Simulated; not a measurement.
# CrB2 (P6/mmm): a series of runs

Runs on CrB2. Level: LDA. Tasks: single point, equation of state.

Everything below comes from runs of the program. Logs are shortened: lines on timing, memory, paths and dates and some standing lists are left out, and cuts for length are marked.

### Step 1. Starting point

The structure is hexagonal, space group P6/mmm (No. 191). Conventional cell: a = 2.970 Å, b = 2.970 Å, c = 3.070 Å, α = 90.00°, β = 90.00°, γ = 120.00°. Cr (site symmetry 6/mmm) has 12 B at 2.30 Å as nearest neighbours. B (site symmetry -6m2) has 3 B at 1.71 Å as nearest neighbours.

### Step 2. Single point, LDA, collinear spin, ferromagnetic start, 7.35 Å³/atom (volume scaled by 0.94)

input.yaml reads:

```yaml
crystal:
  lattice:
    - [2.9093707429, 0.0, 0.0]
    - [-1.4546853714, 2.5195889723, 0.0]
    - [0.0, 0.0, 3.0073293538]
  atoms:
    - { symbol: Cr, position: [0.0, 0.0, 0.0], spin: 3.0 }
    - { symbol: B, position: [0.6666666667, 0.3333333333, 0.5] }
    - { symbol: B, position: [0.3333333333, 0.6666666667, 0.5] }
kpoints:
  mp_grid: { grid: [10, 10, 9] }
scf:
  occupations: { method: fermi_dirac, width: 0.05 }
hamiltonian:
  xc: lda
  pseudopotentials: { kind: all_electron, lapw: { basis_error: 0.002 } }
magnetization:
  spin_polarized: true
output:
  forces: true
  stress: true
  eigenvalues: true
```

Potentials or basis: all-electron LAPW, scalar-relativistic.

The run is started by

```console
dft run input.yaml --threads 4 --pin off --max-ram 12288MiB --backend cpu --events-out ev --progress --plain --runs-dir out
```

The log of the run:

```text
Warning: RAYON_NUM_THREADS=4 ignored (pool sized by the plan → 4); use --threads N
LAPW: plane waves up to 9.037 Å⁻¹, error target 2.0e-3 eV per atom; small_component_spin mean_spin; B in spheres of 0.840 Å, 5 of its electrons in bands, Dirac shells []; Cr in spheres of 1.200 Å, 14 of its electrons in bands, Dirac shells [] (how accurate: hamiltonian.pseudopotentials.lapw.basis_error, Limitations)
Engine: dft, x86_64-unknown-linux-gnu
Pseudopotentials: kind: all_electron
Pseudopotential: Cr, LAPW, valence charge 14, lapw/all_electron/scalar/gaussian/Cr, Koelling and Harmon's equation, gaussian nucleus
Pseudopotential: B, LAPW, valence charge 5, lapw/all_electron/scalar/gaussian/B, Koelling and Harmon's equation, gaussian nucleus
Functional definition: SPW92
  exchange = slater_x
  correlation = pw_c
Crystal: 3 atoms, lattice volume = 22.045 Å³
Basis set: ecut = 311.18447693238465 eV, 267 PW (Γ), exchange–correlation at level 2
Bands: 18, of which v1, the nominal top of the filled ones, is band 12 counted from 1 (11 counted from 0)
Symmetry: 24 space group operations
Space group: P6/mmm (ITA 191), of the structure as read, at distance tolerance 2.8e-5 Å
Magnetic group: BNS 191.233 (UNI 1463), of the structure as read, at distance tolerance 2.8e-5 Å
k-points: 70 of 900
Non-local potential: Cr, projectors of the file, none
Non-local potential: B, projectors of the file, none
Initial density: superposition of atomic densities (chi_scale 0.1, normalization cell)
Starting moments: Σ|m| = 3 μB on 1 of 3 sites
Initial wavefunctions: plane waves of lowest kinetic energy (no species holds an atomic orbital)
Functional: x = slater, c = lda
iter 1 solved again at ethr=2.70e-2 eV; its pass at ethr=1.00e-1 eV (dr2=6.49e0 eV) is discarded
SCF iter   1: F=—  HF=-29882.942780 eV  |F-HF|=—  |Δ(HF+E_count)|=         —  Δρ=1.28e-1 (↑1.28e-1 ↓5.92e-2)  dr2=6.50e0  dr2_m=1.05e0  M=0.789 μB ∫|m|=0.792 μB  β_m=0.30  ethr=2.70e-2  ⟨swp⟩=2.0  Hψ=18294  notcnv=0
Mixer restart at iter 1: flushing history
preconditioner: auto → none  [metal: Δε(μ)=0.033 eV  Ē_g=10.939 eV  σ=0.050 eV  W_gap=0.17  n_scr=8 (ndim 8)  ℏωp=27.4 eV  f_vac=0.000  D(μ)=1.78/eV (n_scr^D=20)  sad-step TF]
SCF iter   2: F=—  HF=-29882.705185 eV  |F-HF|=—  |Δ(HF+E_count)|=   2.38e-1  Δρ=6.66e-2 (↑6.66e-2 ↓3.74e-2)  dr2=1.55e0  dr2_m=3.72e-1  M=0.955 μB ∫|m|=0.965 μB  β_m=0.40  ethr=2.70e-2  ⟨swp⟩=2.1  Hψ=7013  notcnv=0
SCF iter   3: F=—  HF=-29882.552147 eV  |F-HF|=—  |Δ(HF+E_count)|=   1.53e-1  Δρ=3.84e-2 (↑3.84e-2 ↓2.08e-2)  dr2=3.39e-1  dr2_m=1.44e-1  M=0.759 μB ∫|m|=0.769 μB  β_m=0.59  ethr=6.44e-3  ⟨swp⟩=2.5  Hψ=7223  notcnv=0
iter 4 solved again at ethr=1.61e-5 eV; its pass at ethr=1.41e-3 eV (dr2=3.86e-3 eV) is discarded
SCF iter   4: F=—  HF=-29882.494694 eV  |F-HF|=—  |Δ(HF+E_count)|=         —  Δρ=2.80e-3 (↑2.80e-3 ↓1.59e-3)  dr2=3.84e-3  dr2_m=2.88e-4  M=0.562 μB ∫|m|=0.570 μB  β_m=0.63  ethr=1.61e-5  ⟨swp⟩=2.1  Hψ=12539  notcnv=0
the basis was enlarged: its passes take 240.7 KiB over the memory plan, 4 of 4 planned eigensolver slots
SCF iter   5: F=—  HF=-29882.496280 eV  |F-HF|=—  |Δ(HF+E_count)|=   1.59e-3  Δρ=1.88e-3 (↑1.88e-3 ↓1.71e-3)  dr2=3.29e-3  dr2_m=9.73e-5  M=0.556 μB ∫|m|=0.562 μB  β_m=0.66  ethr=1.60e-5  ⟨swp⟩=3.0  Hψ=7195  notcnv=0
SCF iter   6: F=—  HF=-29882.498516 eV  |F-HF|=—  |Δ(HF+E_count)|=   2.24e-3  Δρ=5.84e-4 (↑5.84e-4 ↓5.41e-4)  dr2=1.74e-5  dr2_m=6.00e-5  M=0.531 μB ∫|m|=0.535 μB  β_m=0.83  ethr=1.37e-5  ⟨swp⟩=3.0  Hψ=6773  notcnv=0
SCF iter   7: F=—  HF=-29882.498519 eV  |F-HF|=—  |Δ(HF+E_count)|=   2.58e-6  Δρ=2.30e-4 (↑2.29e-4 ↓2.30e-4)  dr2=1.26e-5  dr2_m=8.42e-6  M=0.523 μB ∫|m|=0.527 μB  β_m=0.78  ethr=7.24e-8  ⟨swp⟩=3.0  Hψ=7316  notcnv=0
SCF iter   8: F=—  HF=-29882.498510 eV  |F-HF|=—  |Δ(HF+E_count)|=         —  Δρ=6.49e-5 (↑6.49e-5 ↓4.70e-5)  dr2=1.45e-6  dr2_m=4.10e-7  M=0.525 μB ∫|m|=0.528 μB  β_m=0.78  ethr=5.25e-8  ⟨swp⟩=3.0  Hψ=6759  notcnv=0
Mixer restart at iter 8: flushing history
SCF iter   9: F=—  HF=-29882.498510 eV  |F-HF|=—  |Δ(HF+E_count)|=   1.13e-7  Δρ=4.01e-5 (↑4.01e-5 ↓2.58e-5)  dr2=1.52e-6  dr2_m=1.50e-8  M=0.525 μB ∫|m|=0.528 μB  β_m=0.65  ethr=6.04e-9  ⟨swp⟩=3.0  Hψ=7222  notcnv=0
SCF iter  10: F=—  HF=-29882.498509 eV  |F-HF|=—  |Δ(HF+E_count)|=   2.61e-7  Δρ=2.12e-5 (↑2.12e-5 ↓1.12e-5)  dr2=2.28e-7  dr2_m=2.29e-8  M=0.525 μB ∫|m|=0.528 μB  β_m=0.54  ethr=6.04e-9  ⟨swp⟩=3.0  Hψ=6718  notcnv=0
SCF iter  11: F=—  HF=-29882.498509 eV  |F-HF|=—  |Δ(HF+E_count)|=   8.61e-8  Δρ=9.10e-6 (↑9.10e-6 ↓5.92e-6)  dr2=6.09e-8  dr2_m=3.37e-9  M=0.525 μB ∫|m|=0.528 μB  β_m=0.60  ethr=9.49e-10  ⟨swp⟩=2.0  Hψ=6397  notcnv=0
SCF iter  12: F=—  HF=-29882.498509 eV  |F-HF|=—  |Δ(HF+E_count)|=   1.09e-8  Δρ=1.86e-6 (↑1.86e-6 ↓1.61e-6)  dr2=2.35e-9  dr2_m=2.58e-10  M=0.525 μB ∫|m|=0.528 μB  β_m=0.80  ethr=2.54e-10  ⟨swp⟩=2.0  Hψ=6399  notcnv=0
SCF iter  13: F=-29882.498509 eV  HF=-29882.498509 eV  |F-HF|=5.17e-10  |Δ(HF+E_count)|=  9.53e-10  Δρ=7.92e-7 (↑7.92e-7 ↓4.19e-7)  dr2=2.13e-10  dr2_m=3.50e-11  M=0.525 μB ∫|m|=0.528 μB  ethr=9.78e-12  ⟨swp⟩=2.1  Hψ=6414  notcnv=0
SCF 1 converged in 13 iterations: F = -29882.498509 eV  dr2 = 2.13e-10
SCF converged after 13 iterations
Magnetization: 0.5248 μB (12.2624 up, 11.7376 down)
Absolute magnetization: 0.5282 μB (∫|ρ↑−ρ↓|)
Spin contamination: 0.0044 ħ² per cell (⟨S²⟩ above its minimum at these occupations)
Per-site moments (μB) at R_I (Å): [(0.5010706776202838, 1.2002564128342192), (0.0018952279529709237, 0.8398629782648336), (0.0018952279529709237, 0.8398629782648336)]
Free energy (F): -29882.498509 eV
Harris-Foulkes:  -29882.498509 eV  (|F-HF|=5.17e-10)
Internal energy: -29882.478465 eV  (E = F + TS)
E sigma→0 (E₀):  -29882.488487 eV
Entropy (-TS):   -0.020044 eV (-6.681 meV/atom)
Fermi energy:    17.972640 eV
--- Per-component energies (eV) ---
  E_band       = -725.033339
  E_kinetic    = 30188.335588
  E_xc         = -1484.714486
  E_electrostatic = -58586.099568  (all electrons and nuclei)
  E_smearing   = -0.020044  (= −TS)
  E_closure    = 0.000000  (closes the sum)
  E_atoms      = -29855.777703  (free atoms, spherical and without spin; not in F)
  Σ components = -29882.498509   (vs F -29882.498509, Δ=0.00e0)
  Basis errors (estimates in eV, not in F): energy 7.7e-4 per atom: plane waves 7.2e-4 (3.8e-4 summed), levels above the bands 4.4e-77, relativity 4.6e-9, radial functions 5.7e-5, core shells 2.4e-7; eigenvalues (radial functions only) 1.1e-5; not estimated: angular momenta, meshes, grids; target (lapw.basis_error) 2.0e-3; muffin-tin radii B 0.840 Å, Cr 1.200 Å
--- Forces (eV/Å), atoms counted from 1 ---
  atom   1  Cr     0.00000000    -0.00000000     0.00000000
  atom   2  B      0.00000000     0.00000000    -0.00000000
  atom   3  B     -0.00000000    -0.00000000     0.00000000
  max |Σ_I F_I| component: 1.85e-17 eV/Å
--- Stress (GPa, compression-positive) ---
       -0.416375      -0.000000       0.000000
       -0.000000      -0.416375      -0.000000
        0.000000      -0.000000     -12.262199
  P = ⅓ Tr σ = -4.3650 GPa (-43.650 kbar)
--- Band table (eV; the first three rows and the last of 140) ---
  k-point 0 ↑: bands = ["-153.3766", "-153.3466", "-53.8354", "-25.6319", "-25.4159", "-25.4159", "2.8059", "13.8678", "13.8678", "14.1383", "14.9481", "17.5547", "17.5547", "20.2363", "20.2363", "23.2840", "23.2840", "25.7134"]
  k-point 1 ↑: bands = ["-153.3766", "-153.3466", "-53.8342", "-25.6471", "-25.4146", "-25.4146", "2.9873", "13.0513", "14.0114", "14.0114", "15.7076", "17.2668", "17.2668", "19.9708", "19.9708", "23.8021", "23.8021", "25.5257"]
  k-point 2 ↑: bands = ["-153.3766", "-153.3466", "-53.8312", "-25.6855", "-25.4112", "-25.4112", "3.5068", "11.4471", "14.4354", "14.4354", "16.5193", "16.6730", "16.6730", "19.2477", "19.2477", "25.0431", "25.0431", "25.1411"]
  k-point 69 ↓: bands = ["-153.3623", "-153.3585", "-53.2738", "-25.1288", "-25.0960", "-25.0864", "7.9667", "8.9768", "10.8985", "13.1770", "13.5387", "18.7628", "19.8101", "20.3590", "20.8545", "21.3942", "24.1704", "29.1485"]
```

Run time: 4.3 s. Hardware: 4 threads of Intel Xeon 6975P-C (Granite Rapids), shared host; peak memory 0.48 GiB.

What came out:

- Free energy: -29882.4985 eV
- Pressure: -4.4 GPa
- Band gap on the k mesh: none (metal or under the smearing width)
- Net moment: 0.52 μB per cell
- Absolute moment: 0.53 μB per cell
- Site moments: Cr +0.50; B +0.00 μB

Caveat: a cell with one magnetic atom can't hold antiferromagnetic order, which such compounds often take.

### Step 3. Single point, LDA, collinear spin, ferromagnetic start, 7.50 Å³/atom (volume scaled by 0.96)

input.yaml: that of step 2 with these lines changed.

```diff
@@ -2,5 +2,5 @@
   lattice:
-    - [2.9093707429, 0.0, 0.0]
-    - [-1.4546853714, 2.5195889723, 0.0]
-    - [0.0, 0.0, 3.0073293538]
+    - [2.9298599443, 0.0, 0.0]
+    - [-1.4649299722, 2.5373331413, 0.0]
+    - [0.0, 0.0, 3.0285084273]
   atoms:
```

Potentials or basis: all-electron LAPW, scalar-relativistic.

The run is started by

```console
dft run input.yaml --threads 4 --pin off --max-ram 12288MiB --backend cpu --events-out ev --progress --plain --runs-dir out
```

Run time: 3.9 s. Hardware: 4 threads of Intel Xeon 6975P-C (Granite Rapids), shared host; peak memory 0.48 GiB.

The run converged. Its results:

| Item | Value |
| --- | --- |
| Free energy | -29882.4769 eV |
| Pressure | -10.3 GPa |
| Band gap on the k mesh | none (metal or under the smearing width) |
| Net moment | 0.58 μB per cell |
| Absolute moment | 0.59 μB per cell |
| Site moments | Cr +0.56; B +0.00 μB |

Caveat: a cell with one magnetic atom can't hold antiferromagnetic order, which such compounds often take.

### Step 4. Single point, LDA, collinear spin, ferromagnetic start, 7.66 Å³/atom (volume scaled by 0.98)

input.yaml: that of step 3 with these lines changed.

```diff
@@ -2,5 +2,5 @@
   lattice:
-    - [2.9298599443, 0.0, 0.0]
-    - [-1.4649299722, 2.5373331413, 0.0]
-    - [0.0, 0.0, 3.0285084273]
+    - [2.9500665135, 0.0, 0.0]
+    - [-1.4750332567, 2.5548325435, 0.0]
+    - [0.0, 0.0, 3.0493953523]
   atoms:
```

The run is started by

```console
dft run input.yaml --threads 4 --pin off --max-ram 12288MiB --backend cpu --events-out ev --progress --plain --runs-dir out
```

Wall time 4 s (4 threads of Intel Xeon 6975P-C (Granite Rapids), shared host); peak memory 0.48 GiB.

The run converged. Its results:

```yaml
Free_energy: -29882.4389 eV
Pressure: -15.4 GPa
Band_gap_on_the_k_mesh: none (metal or under the smearing width)
Net_moment: 0.69 μB per cell
Absolute_moment: 0.70 μB per cell
Site_moments: Cr +0.67; B -0.00 μB
```

Caveat: a cell with one magnetic atom can't hold antiferromagnetic order, which such compounds often take.

### Step 5. Single point, LDA, collinear spin, ferromagnetic start, 7.82 Å³/atom

input.yaml: that of step 4 with these lines changed.

```diff
@@ -2,5 +2,5 @@
   lattice:
-    - [2.9500665135, 0.0, 0.0]
-    - [-1.4750332567, 2.5548325435, 0.0]
-    - [0.0, 0.0, 3.0493953523]
+    - [2.97, 0.0, 0.0]
+    - [-1.485, 2.5720954492, 0.0]
+    - [0.0, 0.0, 3.07]
   atoms:
```

The run is started by

```console
dft run input.yaml --threads 4 --pin off --max-ram 12288MiB --backend cpu --events-out ev --progress --plain --runs-dir out
```

Wall time 3.9 s (4 threads of Intel Xeon 6975P-C (Granite Rapids), shared host); peak memory 0.48 GiB.

The run converged. Its results:

```yaml
Free_energy: -29882.3873 eV
Pressure: -19.7 GPa
Band_gap_on_the_k_mesh: none (metal or under the smearing width)
Net_moment: 0.86 μB per cell
Absolute_moment: 0.88 μB per cell
Site_moments: Cr +0.84; B -0.00 μB
```

Caveat: a cell with one magnetic atom can't hold antiferromagnetic order, which such compounds often take.

### Step 6. Single point, LDA, collinear spin, ferromagnetic start, 7.97 Å³/atom (volume scaled by 1.02)

input.yaml: that of step 5 with these lines changed.

```diff
@@ -2,5 +2,5 @@
   lattice:
-    - [2.97, 0.0, 0.0]
-    - [-1.485, 2.5720954492, 0.0]
-    - [0.0, 0.0, 3.07]
+    - [2.9896694474, 0.0, 0.0]
+    - [-1.4948347237, 2.5891296903, 0.0]
+    - [0.0, 0.0, 3.0903317183]
   atoms:
```

Potentials or basis: all-electron LAPW, scalar-relativistic.

The run is started by

```console
dft run input.yaml --threads 4 --pin off --max-ram 12288MiB --backend cpu --events-out ev --progress --plain --runs-dir out
```

Run time: 3.7 s. Hardware: 4 threads of Intel Xeon 6975P-C (Granite Rapids), shared host; peak memory 0.46 GiB.

The run converged. Its results:

* Free energy: -29882.3238 eV
* Pressure: -23.7 GPa
* Band gap on the k mesh: none (metal or under the smearing width)
* Net moment: 0.99 μB per cell
* Absolute moment: 1.03 μB per cell
* Site moments: Cr +0.98; B -0.01 μB

Caveat: a cell with one magnetic atom can't hold antiferromagnetic order, which such compounds often take.

### Step 7. Single point, LDA, collinear spin, ferromagnetic start, 8.13 Å³/atom (volume scaled by 1.04)

input.yaml: that of step 6 with these lines changed.

```diff
@@ -2,5 +2,5 @@
   lattice:
-    - [2.9896694474, 0.0, 0.0]
-    - [-1.4948347237, 2.5891296903, 0.0]
-    - [0.0, 0.0, 3.0903317183]
+    - [3.0090834293, 0.0, 0.0]
+    - [-1.5045417147, 2.6059426919, 0.0]
+    - [0.0, 0.0, 3.1103993697]
   atoms:
```

The run is started by

```console
dft run input.yaml --threads 4 --pin off --max-ram 12288MiB --backend cpu --events-out ev --progress --plain --runs-dir out
```

Run time: 3.7 s. Hardware: 4 threads of Intel Xeon 6975P-C (Granite Rapids), shared host; peak memory 0.46 GiB.

The run converged. Its results:

```
Free energy            : -29882.2494 eV
Pressure               : -27.0 GPa
Band gap on the k mesh : none (metal or under the smearing width)
Net moment             : 1.14 μB per cell
Absolute moment        : 1.21 μB per cell
Site moments           : Cr +1.14; B -0.01 μB
```

Caveat: a cell with one magnetic atom can't hold antiferromagnetic order, which such compounds often take.

### Step 8. Single point, LDA, collinear spin, ferromagnetic start, 8.29 Å³/atom (volume scaled by 1.06)

input.yaml: that of step 7 with these lines changed.

```diff
@@ -2,5 +2,5 @@
   lattice:
-    - [3.0090834293, 0.0, 0.0]
-    - [-1.5045417147, 2.6059426919, 0.0]
-    - [0.0, 0.0, 3.1103993697]
+    - [3.0282500826, 0.0, 0.0]
+    - [-1.5141250413, 2.6225415005, 0.0]
+    - [0.0, 0.0, 3.1302113648]
   atoms:
```

The run is started by

```console
dft run input.yaml --threads 4 --pin off --max-ram 12288MiB --backend cpu --events-out ev --progress --plain --runs-dir out
```

Wall time 4.1 s (4 threads of Intel Xeon 6975P-C (Granite Rapids), shared host); peak memory 0.47 GiB.

The run converged. Its results:

* Free energy: -29882.1655 eV
* Pressure: -30.3 GPa
* Band gap on the k mesh: none (metal or under the smearing width)
* Net moment: 1.24 μB per cell
* Absolute moment: 1.33 μB per cell
* Site moments: Cr +1.25; B -0.02 μB

Caveat: a cell with one magnetic atom can't hold antiferromagnetic order, which such compounds often take.

### Step 9. Equation of state, LDA, collinear spin, ferromagnetic start

Potentials or basis: all-electron LAPW, scalar-relativistic.

No new run: the results of the series are fitted here.

What came out:

* Equilibrium volume: 7.24 Å³/atom (rough: see the caveat)
* Bulk modulus at fixed shape and positions: 310 GPa (rough)

Energy against volume, from the lowest point:
| volume (Å³/atom) | energy (meV/atom) |
| --- | --- |
| 7.348 | 0.00 |
| 7.505 | 7.22 |
| 7.661 | 19.86 |
| 7.817 | 37.05 |
| 7.974 | 58.23 |
| 8.130 | 83.03 |
| 8.286 | 111.00 |

Caveat: the minimum lies near or beyond the end of the volumes run; the cell was scaled at fixed shape and fractional positions, which overstates the stiffness of a crystal with free parameters, most of all of layers and chains.
